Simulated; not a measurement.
# Response of SiO2 to small distortions

```yaml
crystal:
  lattice:
    - [-2.37405, 2.37405, 3.74400]
    - [2.37405, -2.37405, 3.74400]
    - [2.37405, 2.37405, -3.74400]
  atoms:
    - { symbol: Si, position: [0.00000, 0.00000, 0.00000] }
    - { symbol: Si, position: [0.75000, 0.25000, 0.50000] }
    - { symbol: O, position: [0.99838, 0.62500, 0.87338] }
    - { symbol: O, position: [0.37500, 0.24838, 0.37338] }
    - { symbol: O, position: [0.75162, 0.12500, 0.12662] }
    - { symbol: O, position: [0.87500, 0.00162, 0.62662] }
```

Atoms are numbered in the order listed.

The conventional cell has a = 4.748 Å, b = 4.748 Å, c = 7.488 Å, α = 90.00°, β = 90.00°, γ = 90.00°. Si (atom 1) is surrounded by 4 O at 1.62 Å. O (atom 3) is surrounded by 2 Si at 1.62 Å.

The cell is COD entry 9006285, as deposited and not checked against the literature; nothing was relaxed.

Method: DFT, PBEsol, all-electron PAW with datasets made for the crystal, scalar-relativistic.

Sampling and basis: a Γ-centred 7×7×7 k mesh, Fermi–Dirac smearing of 0.03 eV, cutoff 540 eV (chosen by the program for this cell), no spin polarisation.

The unchanged cell is at 1.01 GPa.

Semilocal functionals give too small gaps.

x, y and z are the Cartesian axes of the cell as listed; fractional coordinates follow a strain, and an engineering shear is twice the off-diagonal strain component.

Vzz stands for the principal value of largest size of the field-gradient tensor, whatever its axis.

With equal xy, yz and zx engineering shear strains of -3 %: energy change +19 meV/atom; stress change (xx, yy, zz, yz, xz, xy) 0.47, 0.47, 0.45, 5.65, 5.65, 3.45 GPa, compression positive; change of the force on Si1 (0.018, -1.560, -0.765) eV/Å; Vzz in 10²¹ V/m²: Si1 -0.61 → -1.21 (η = 0.65), O3 8.51 → 7.94 (η = 0.34), O5 8.51 → 9.12 (η = 0.30); gap on the k mesh 5.98 → 5.90 eV.

With this change (equal xy, yz and zx engineering shear strains of -1 %), what becomes of the energy and stress and forces and field gradients and gap?

Energy change +2 meV/atom; stress change (xx, yy, zz, yz, xz, xy) 0.05, 0.05, 0.05, 1.84, 1.84, 1.11 GPa, compression positive; change of the force on Si1 (0.024, -0.497, -0.234) eV/Å; Vzz in 10²¹ V/m²: Si1 -0.61 → -0.68 (η = 0.49), O3 8.51 → 8.31 (η = 0.33), O5 8.51 → 8.72 (η = 0.31); gap on the k mesh 5.98 → 5.97 eV.

With equal xy, yz and zx engineering shear strains of +2 %: energy change +8 meV/atom; stress change (xx, yy, zz, yz, xz, xy) 0.20, 0.20, 0.19, -3.57, -3.57, -2.13 GPa, compression positive; change of the force on Si2 (0.939, -0.098, 0.413) eV/Å; Vzz in 10²¹ V/m²: Si1 -0.61 → -0.82 (η = 0.98), O3 8.51 → 8.94 (η = 0.30), O5 8.51 → 8.10 (η = 0.34); gap on the k mesh 5.98 → 5.94 eV.

With this change (equal xy, yz and zx engineering shear strains of -2 %), what becomes of the energy and stress and forces and field gradients and gap?

Energy change +9 meV/atom; stress change (xx, yy, zz, yz, xz, xy) 0.21, 0.21, 0.20, 3.72, 3.72, 2.26 GPa, compression positive; change of the force on Si2 (-1.016, 0.030, -0.488) eV/Å; Vzz in 10²¹ V/m²: Si1 -0.61 → -0.90 (η = 0.65), O3 8.51 → 8.12 (η = 0.33), O5 8.51 → 8.92 (η = 0.31); gap on the k mesh 5.98 → 5.94 eV.

With this change (equal xy, yz and zx engineering shear strains of +1 %), what becomes of the energy and stress and forces and field gradients and gap?

Energy change +2 meV/atom; stress change (xx, yy, zz, yz, xz, xy) 0.05, 0.05, 0.05, -1.80, -1.80, -1.08 GPa, compression positive; change of the force on Si2 (0.478, -0.041, 0.215) eV/Å; Vzz in 10²¹ V/m²: Si1 -0.61 → -0.67 (η = 0.60), O3 8.51 → 8.72 (η = 0.31), O5 8.51 → 8.31 (η = 0.33); gap on the k mesh 5.98 → 5.97 eV.

With this change (equal xy, yz and zx engineering shear strains of +3 %), what becomes of the energy and stress and forces and field gradients and gap?

Energy change +18 meV/atom; stress change (xx, yy, zz, yz, xz, xy) 0.44, 0.44, 0.42, -5.31, -5.31, -3.14 GPa, compression positive; change of the force on Si1 (-0.172, 1.385, 0.595) eV/Å; Vzz in 10²¹ V/m²: Si1 -0.61 → 1.09 (η = 0.85), O3 8.51 → 9.17 (η = 0.29), O5 8.51 → 7.88 (η = 0.35); gap on the k mesh 5.98 → 5.90 eV.

Run times: 7 timed runs behind this (inputs of 6 atoms) took 51 to 59 s of wall time each (median 58 s), on 2 threads of Arm Neoverse V2 or Intel Xeon Platinum 8375C (Ice Lake). Launch command: `dft run input.yaml --threads 2 --pin off --max-ram 8192MiB --backend cpu --events-out ev --progress --plain --runs-dir out`. The hosts were shared, so the times are rough. The program was a development build.
